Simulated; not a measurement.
# HCl: what symmetry allows forces and stress to be

```xyz
4
Lattice="2.9506 -2.6486 -0.0139 2.9506 2.6486 0.0139 0.0000 0.0297 5.4994" Properties=species:S:1:pos:R:3 pbc="T T T"
H     2.9506   -2.2245    4.5474
H     2.9506    2.2450    1.9858
Cl    2.9506   -1.1130    0.1865
Cl    2.9506    1.1418    2.4093
```

Level of theory: DFT PBE, scalar-relativistic, plane waves, PAW.

Plane waves to 420 eV, a k mesh through Γ of 6×6×4 on the computed 4-atom cell and Gaussian smearing (0.02 eV); no spin polarisation.

This distorted cell has space group Cm, with 2 operations.

**Question.** Without a calculation: in which directions can each atom feel a force?

**Answer.** A force must be left unchanged by every operation that keeps its atom in place, so it lies in the space that those operations leave fixed. Atoms that the group maps onto each other feel forces of one size.
```csv
atom,site symmetry,operations at the site,equivalent to atom,allowed force (Cartesian)
H1,m,2,1,"in the plane normal to (1.00, 0.00, 0.00)"
H2,m,2,2,"in the plane normal to (1.00, 0.00, 0.00)"
Cl3,m,2,3,"in the plane normal to (1.00, 0.00, 0.00)"
Cl4,m,2,4,"in the plane normal to (1.00, 0.00, 0.00)"
```

That leaves 8 independent force components of 12, tied by 2 conditions that the forces sum to zero, so 6 remain. A relaxation in this cell that keeps the symmetry moves the atoms in these directions alone.

**Question.** And the stress tensor?

**Answer.** It must be invariant under the point group, which leaves 4 independent components: xz, xy vanish.

**Question.** Do the computed values obey this?

**Answer.** Yes. Forces (eV/Å):
```
H1   0.000  2.689  2.810
H2   0.000  4.271 -1.864
Cl3  0.000 -2.888 -3.031
Cl4  0.000 -4.072  2.085
```

Stress (GPa, compression positive, xx yy zz yz xz xy): 0.85 3.29 -3.92 -9.43 0.00 0.00. The program imposes the same operations on density, forces and stress, so this confirms the analysis and is no independent test of the calculation.

The cell holds molecules, and where no dispersion correction was added their binding is poorly described.

Cost: the PBE single point behind this (4 atoms in its input) took 5.5 s (wall time) on one thread (processor not recorded). The program was a development build.
